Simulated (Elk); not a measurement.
# NbRh (Pmma) in Elk: equation of state, part 2 of 2

Elk 11.2.3 (patched build). The steps go on from the part before.

### Step 6. Equation of state, PBEsol, 15.55 Å³/atom (volume scaled by 1.02)

File elk.in:

```
tasks
  0

xctype
  22

rgkmax
  10.0

gmaxvr
  20.0

lmaxapw
  10

lmaxo
  10

nrmtscf
  1.5

nxlo
  2

lorbcnd
  .true.

nempty
  8

epspot
  1e-06

epsengy
  1e-05

maxscl
  120

stype
  3

swidth
  0.001837466

tforce
  .true.

sppath
  './'

avec
  8.57910795583 0.00000000000 0.00000000000
  0.00000000000 5.35100458534 0.00000000000
  0.00000000000 0.00000000000 9.14597584303

atoms
  2
  'Rh.in'
  2
  0.7500000000 0.5000000000 0.3280000000   0.000 0.000 0.000
  0.2500000000 0.5000000000 0.6720000000   0.000 0.000 0.000
  'Nb.in'
  2
  0.7500000000 0.0000000000 0.8180000000   0.000 0.000 0.000
  0.2500000000 0.0000000000 0.1820000000   0.000 0.000 0.000

ngridk
  6 9 6
```

File Rh.in:

```
 'Rh'                                       : spsymb
 'rhodium'                                  : spname
  -45.0000                                  : spzn
   187585.2511                              : spmass
  0.298142E-06    2.4300    45.1320    600    : rminsp, rmt, rmaxsp, nrmt
  15                                        : nstsp
   1   0   1   2.00000  T                   : nsp, lsp, ksp, occsp, spcore
   2   0   1   2.00000  T
   2   1   1   2.00000  T
   2   1   2   4.00000  T
   3   0   1   2.00000  T
   3   1   1   2.00000  T
   3   1   2   4.00000  T
   3   2   2   4.00000  T
   3   2   3   6.00000  T
   4   0   1   2.00000  F
   4   1   1   2.00000  F
   4   1   2   4.00000  F
   4   2   2   4.00000  F
   4   2   3   4.00000  F
   5   0   1   1.00000  F
   1                                        : apword
    0.1500   0  F                           : apwe0, apwdm, apwve
   0                                        : nlx
   6                                        : nlorb
   0   2                                    : lorbl, lorbord
    0.1500   0  F                           : lorbe0, lorbdm, lorbve
    0.1500   1  F
   1   2                                    : lorbl, lorbord
    0.1500   0  F                           : lorbe0, lorbdm, lorbve
    0.1500   1  F
   2   2                                    : lorbl, lorbord
    0.1500   0  F                           : lorbe0, lorbdm, lorbve
    0.1500   1  F
   0   2                                    : lorbl, lorbord
    0.1500   0  F                           : lorbe0, lorbdm, lorbve
   -3.0301   0  T
   1   2                                    : lorbl, lorbord
    0.1500   0  F                           : lorbe0, lorbdm, lorbve
   -1.8089   0  T
   2   2                                    : lorbl, lorbord
    0.1500   0  F                           : lorbe0, lorbdm, lorbve
   -0.2190   0  T
```

File Nb.in:

```
 'Nb'                                       : spsymb
 'niobium'                                  : spname
  -41.0000                                  : spzn
   169357.9704                              : spmass
  0.312348E-06    2.4300    48.5558    600    : rminsp, rmt, rmaxsp, nrmt
  15                                        : nstsp
   1   0   1   2.00000  T                   : nsp, lsp, ksp, occsp, spcore
   2   0   1   2.00000  T
   2   1   1   2.00000  T
   2   1   2   4.00000  T
   3   0   1   2.00000  T
   3   1   1   2.00000  T
   3   1   2   4.00000  T
   3   2   2   4.00000  T
   3   2   3   6.00000  T
   4   0   1   2.00000  F
   4   1   1   2.00000  F
   4   1   2   4.00000  F
   4   2   2   3.00000  F
   4   2   3   1.00000  F
   5   0   1   1.00000  F
   1                                        : apword
    0.1500   0  F                           : apwe0, apwdm, apwve
   0                                        : nlx
   6                                        : nlorb
   0   2                                    : lorbl, lorbord
    0.1500   0  F                           : lorbe0, lorbdm, lorbve
    0.1500   1  F
   1   2                                    : lorbl, lorbord
    0.1500   0  F                           : lorbe0, lorbdm, lorbve
    0.1500   1  F
   2   2                                    : lorbl, lorbord
    0.1500   0  F                           : lorbe0, lorbdm, lorbve
    0.1500   1  F
   0   2                                    : lorbl, lorbord
    0.1500   0  F                           : lorbe0, lorbdm, lorbve
   -2.1446   0  T
   1   2                                    : lorbl, lorbord
    0.1500   0  F                           : lorbe0, lorbdm, lorbve
   -1.2440   0  T
   2   2                                    : lorbl, lorbord
    0.1500   0  F                           : lorbe0, lorbdm, lorbve
   -0.1141   0  T
```

Potentials or basis: APW+lo converged.

Started as:

```
> OMP_NUM_THREADS=4 elk
```

INFO.OUT:

```text
┌─────────────────────────┐
│ Elk code version 11.2.3 │
└─────────────────────────┘

All units are atomic (Hartree, Bohr, etc.)

┌─────────────────────────────────────────────────┐
│ Ground-state run starting from atomic densities │
└─────────────────────────────────────────────────┘

Lattice vectors :
   8.579107956       0.000000000       0.000000000
   0.000000000       5.351004585       0.000000000
   0.000000000       0.000000000       9.145975843

Reciprocal lattice vectors :
  0.7323821241       0.000000000       0.000000000
   0.000000000       1.174206676       0.000000000
   0.000000000       0.000000000      0.6869890556

Unit cell volume      :    419.8629046
Brillouin zone volume :   0.5907885900

Muffin-tin inner radius fraction :   0.1000000000E-01

Nuclei treated as point charges

Species : 1 (Rh)
 parameters loaded from : Rh.in
 name : rhodium
 nuclear charge    :   -45.00000000
 electronic charge :    45.00000000
 atomic mass :    187585.2511
 muffin-tin radius :    2.430000000
 number of radial points in muffin-tin :    897
 inner part over the whole radius :   0.9972273441E-02
[... 227 lines left out ...]
 total charge                :    172.0000000
 error                       :   0.1179863546E-04

RMS change in Kohn-Sham potential (target) :   0.5525762256E-07 (  0.1000000000E-05)
Absolute change in total energy (target)   :   0.6439615390E-05 (  0.1000000000E-04)

Convergence targets achieved

┌──────────────────┐
│ Loop number : 18 │
└──────────────────┘

Energies :
 Fermi                       :     0.47932142571807
 sum of occupied eigenvalues :     -10218.300893648
 electron kinetic            :      17872.969237304
 core electron kinetic       :      17407.164937922
 Coulomb                     :     -34568.498672934
 Coulomb potential           :     -27424.975978786
 nuclear-nuclear             :     -2265.0071928963
 electron-nuclear            :     -37241.660170392
 Madelung                    :     -20856.010683541
 xc potential                :     -666.29415216578
 exchange                    :     -496.86336048953
 correlation                 :     -10.259925986768
 electron entropic           :    -0.14319717696928E-02
 total energy                :     -17202.654154078
[... 10 lines left out ...]
 core                        :    112.0000000
 valence                     :    60.00000000
 interstitial                :    6.944563767
 muffin-tins (core leakage)
  species : 1 (Rh)
   atom 1                    :    43.72236009     ( -0.1074057675E-05)
   atom 2                    :    43.72236009     ( -0.1074057675E-05)
  species : 2 (Nb)
   atom 1                    :    38.80535803     (  0.2281909143E-05)
   atom 2                    :    38.80535803     (  0.2281909143E-05)
 total in muffin-tins        :    165.0554362
 total calculated charge     :    171.9999882
 total charge                :    172.0000000
 error                       :   0.1179864321E-04

┌──────────────────────────────┐
│ Self-consistent loop stopped │
└──────────────────────────────┘

Wrote STATE.OUT

Warning : forces can be off the total's slope at a low rgkmax or by a GGA

Forces :
 species :    1 (Rh)
  atom :    1
   Hellmann-Feynman          :     0.00000000    0.00000000    0.10862510
   IBS                       :    -0.00000000   -0.00000000   -0.12102983
   total force               :    -0.00000000   -0.00000000   -0.01240473
   total magnitude           :     0.01240473
  atom :    2
   Hellmann-Feynman          :    -0.00000000    0.00000000   -0.10862510
   IBS                       :     0.00000000    0.00000000    0.12102983
   total force               :     0.00000000    0.00000000    0.01240473
   total magnitude           :     0.01240473
 species :    2 (Nb)
  atom :    1
   Hellmann-Feynman          :    -0.00000000    0.00000000   -0.02923737
   IBS                       :     0.00000000    0.00000000    0.02073632
   total force               :     0.00000000    0.00000000   -0.00850105
   total magnitude           :     0.00850105
  atom :    2
   Hellmann-Feynman          :     0.00000000   -0.00000000    0.02923737
   IBS                       :    -0.00000000    0.00000000   -0.02073632
   total force               :    -0.00000000    0.00000000    0.00850105
   total magnitude           :     0.00850105
```

It took 6.3 min on 4 threads of Arm Neoverse V1, shared host; peak memory 0.66 GiB.

What came out:

- Free energy: -468108.0666 eV
- Largest force: 0.638 eV/Å
- Band gap on the k mesh: none (metal or under the smearing width)
- Density of states at the Fermi level: 4.87 states/eV per cell

Caveat: forces at this basis size can be off by some per cent.

### Step 7. Equation of state, PBEsol, 15.86 Å³/atom (volume scaled by 1.04)

elk.in, as its differences from that of step 6:

```diff
@@ -52,5 +52,5 @@
 avec
-  8.57910795583 0.00000000000 0.00000000000
-  0.00000000000 5.35100458534 0.00000000000
-  0.00000000000 0.00000000000 9.14597584303
+  8.63481801002 0.00000000000 0.00000000000
+  0.00000000000 5.38575234190 0.00000000000
+  0.00000000000 0.00000000000 9.20536696070
```

Rh.in is that of step 6.

Nb.in is that of step 6.

Started as:

```
> OMP_NUM_THREADS=4 elk
```

Wall time 6.3 min (4 threads of Arm Neoverse V1, shared host); peak memory 0.67 GiB.

It converged, with:

* Free energy: -468108.0268 eV
* Largest force: 0.620 eV/Å
* Band gap on the k mesh: none (metal or under the smearing width)
* Density of states at the Fermi level: 4.95 states/eV per cell

Caveat: forces at this basis size can be off by some per cent.

### Step 8. Equation of state, PBEsol, 16.16 Å³/atom (volume scaled by 1.06)

elk.in, as its differences from that of step 7:

```diff
@@ -52,5 +52,5 @@
 avec
-  8.63481801002 0.00000000000 0.00000000000
-  0.00000000000 5.38575234190 0.00000000000
-  0.00000000000 0.00000000000 9.20536696070
+  8.68981833374 0.00000000000 0.00000000000
+  0.00000000000 5.42005742198 0.00000000000
+  0.00000000000 0.00000000000 9.26400145206
```

Rh.in is that of step 7.

Nb.in is that of step 7.

Started as:

```
> OMP_NUM_THREADS=4 elk
```

Run time: 6.4 min. Hardware: 4 threads of Arm Neoverse V1, shared host; peak memory 0.67 GiB.

Results (log left out):

```yaml
Free_energy: -468107.9564 eV
Largest_force: 0.604 eV/Å
Band_gap_on_the_k_mesh: none (metal or under the smearing width)
Density_of_states_at_the_Fermi_level: 5.04 states/eV per cell
```

Caveat: forces at this basis size can be off by some per cent.

### Step 9. Equation of state, PBEsol

Potentials or basis: APW+lo converged.

No new run: the results of the series are fitted here.

What came out:

```
Equilibrium volume                        : 15.35 Å³/atom
Bulk modulus at fixed shape and positions : 242 GPa
Pressure derivative of the bulk modulus   : 4.4
```

Energy against volume, from the lowest point:
| volume (Å³/atom) | energy (meV/atom) |
| --- | --- |
| 14.334 | 57.25 |
| 14.639 | 26.78 |
| 14.944 | 8.09 |
| 15.249 | 0.00 |
| 15.554 | 1.40 |
| 15.859 | 11.36 |
| 16.164 | 28.96 |

Caveat: the cell was scaled at fixed shape and fractional positions, which overstates the stiffness of a crystal with free parameters, most of all of layers and chains.
